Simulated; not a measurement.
# SiC: Zr on a Si site

Theory: DFT PBE, scalar-relativistic, plane waves, PAW. Run with 420 eV cutoff, 2×2×2 k-mesh, shifted by half a step, Gaussian smearing of 0.01 eV, collinear spin in charge +1, -1 alone.

Host crystal, relaxed:

```
Si C
1.0
     0.00000    2.18986    2.18986
     2.18986    0.00000    2.18986
     2.18986    2.18986    0.00000
Si C
1 1
Cartesian
  1.0949 1.0949 1.0949
  0.0000 0.0000 0.0000
```

Supercell of 32 atoms, rows in host cell vectors: 3 -1 -1; -1 3 -1; -1 -1 3. Atoms relax at the host's cell from a start displaced at random by 0.05 Å near the defect, so other minima may exist. The cell is small, so energies carry finite-size errors of tenths of an eV. The host's Kohn–Sham gap is 1.37 eV. Atoms are taken from and returned to the elements' standard states. Charged cells are corrected for image charges with the computed static dielectric tensor (mean 10.4) and aligned with the host's potential at far atoms (alignment terms reach 0.78 eV; the program doubts the alignment in some charges, where it is up to 0.78 eV). No band-filling term is added, and the Fermi level counts from the host's valence band top.

Defect: Zr on a Si site set at (0.250, 0.250, 0.250) of the host cell. Before relaxation its nearest neighbours are 4 C at 1.90 Å.

```tsv
charge	E_f at the valence band top (eV)	over the neutral state (eV)	moment (μB)	largest move (Å)	atoms near the site
+1	2.76	0.60	1.00	0.36	3 C at 2.11 Å, 1 C at 2.15 Å
0	2.16	0.00	0.00	0.21	4 C at 2.11 Å
-1	4.31	2.15	0.50	0.22	4 C at 2.12 Å
```

Among the charges computed the stable one is 0 at the valence band top and stays so across the gap. In charge +1, -1 the extra carrier would gain by moving to a band edge of the host, so it isn't bound in the gap. In charge -1 the cell has partly filled bands: a level of the defect may be part filled, the carrier may sit in the host's bands, or levels may cross between the k points, so transitions that involve it are doubtful. Without the alignment that the program doubts, the level (+1/0) would lie at 0.05 eV, inside the gap, so these runs don't decide whether the defect changes charge there. Fractional moments come from partly filled bands of the small cell.

Timing: 7 of the runs behind this (inputs of 2 to 32 atoms) took 1.4 s to 1.8 min of wall time each (median 11 s), on 1 to 4 threads of Arm Neoverse V1 (where recorded). Of these: PBE single point, 2.5 s on 4 threads; PBE relaxation (3 runs), 33 s to 1.8 min each on 4 threads. Launch command of the longest: `dft run input.yaml --threads 4 --pin off --max-ram 10240MiB --backend cpu --events-out ev --progress --plain --runs-dir out`. The times give a sense of scale, and aren't a controlled comparison. Some machines were shared, and the program was a development build.
